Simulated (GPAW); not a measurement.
# SmCu in GPAW: convergence with smearing width (eV)

Input of the first run (smearing width (eV) 0.5); the others differ in this setting and in those tied to it:

run.py

```python
from ase.dft.bandgap import bandgap
from ase.io import read, write
from ase.units import GPa
from gpaw import GPAW, PW

atoms = read('POSCAR')
atoms.set_initial_magnetic_moments([5.0, 0.6])

calc = GPAW(mode=PW(800),
            xc='PBE',
            kpts={'size': (6, 6, 6), 'gamma': True},
            occupations={'name': 'fermi-dirac', 'width': 0.5},
            nbands=29,
            convergence={'density': 1e-05, 'energy': 1e-05},
            maxiter=100,
            txt='gpaw.txt')
atoms.calc = calc
energy = atoms.get_potential_energy()
forces = atoms.get_forces()
stress = atoms.get_stress()
calc.write('gs.gpw')
write('result.traj', atoms)
print(f'Energy: {energy:.6f} eV')
print('Forces (eV/A):')
print(forces.round(4))
print('Stress (GPa):', (stress / GPa).round(3))
print('Moments:', calc.get_magnetic_moments().round(3))
print('Fermi level:', round(calc.get_fermi_level(), 4), 'eV')
print(f'Gap: {bandgap(calc)[0]:.4f} eV, direct: {bandgap(calc, direct=True)[0]:.4f} eV')
```

POSCAR

```
SmCu
1.0
    3.5215754400      0.0000000000      0.0000000000
    0.0000000000      3.5215754400      0.0000000000
    0.0000000000      0.0000000000      3.5215754400
Sm Cu
1 1
Direct
    0.5000000000      0.5000000000      0.5000000000
    0.0000000000      0.0000000000      0.0000000000
```

Potentials or basis: GPAW PAW data sets (gpaw-data 1.2.1), pw.

Run with:

```console
$ OMP_NUM_THREADS=1 python run.py
```

The cell comes from a database or a generator and needn't be the stable form of this composition.

Hardware: 1 thread of Arm Neoverse V2, on a shared host.

| smearing width (eV) | energy less the tightest run, at zero smearing (meV/atom) | pressure (GPa) | largest site moment (μB) | SCF cycles | CPU time (s) | peak memory (GiB) |
| --- | --- | --- | --- | --- | --- | --- |
| 0.5 | -260.70 | 5.20 | 5.35 | 15 | 58 | 0.23 |
| 0.3 | -132.76 | 4.50 | 5.44 | 15 | 58 | 0.23 |
| 0.2 | -66.01 | 4.18 | 5.47 | 15 | 59 | 0.23 |
| 0.15 | -37.31 | 3.97 | 5.49 | 16 | 61 | 0.23 |
| 0.1 | -14.05 | 3.71 | 5.52 | 16 | 65 | 0.23 |
| 0.05 | -0.73 | 3.39 | 5.55 | 17 | 67 | 0.23 |
| 0.025 | 0.42 | 3.26 | 5.57 | 18 | 71 | 0.23 |
| 0.01 | 0.00 | 3.21 | 5.57 | 18 | 75 | 0.23 |

Against the tightest run, the energy stays within 1 meV/atom from 0.05 on; the pressure stays within 0.1 GPa from 0.025 on; the largest site moment stays within 0.02 μB from 0.025 on. Narrower smearing needs a denser k mesh, so at a fixed mesh the narrowest width isn't the most accurate. The tightest run that finished is the yardstick and may itself not be fully converged.

Caveat, for the tightest run too: with these Cu and Au data sets, volumes or pressures lay over 1.5 % or 2 GPa off other programs in two to four cells of ten; one-centre terms of the f shell are cut off; the magnetic or orbital state may not be the lowest; spin-orbit coupling is left out, which moves the levels of the heavy elements; without U or exact exchange the f levels are misplaced, which can close gaps and shift moments and volumes. The state reached can hang on the start; a lower one may exist.
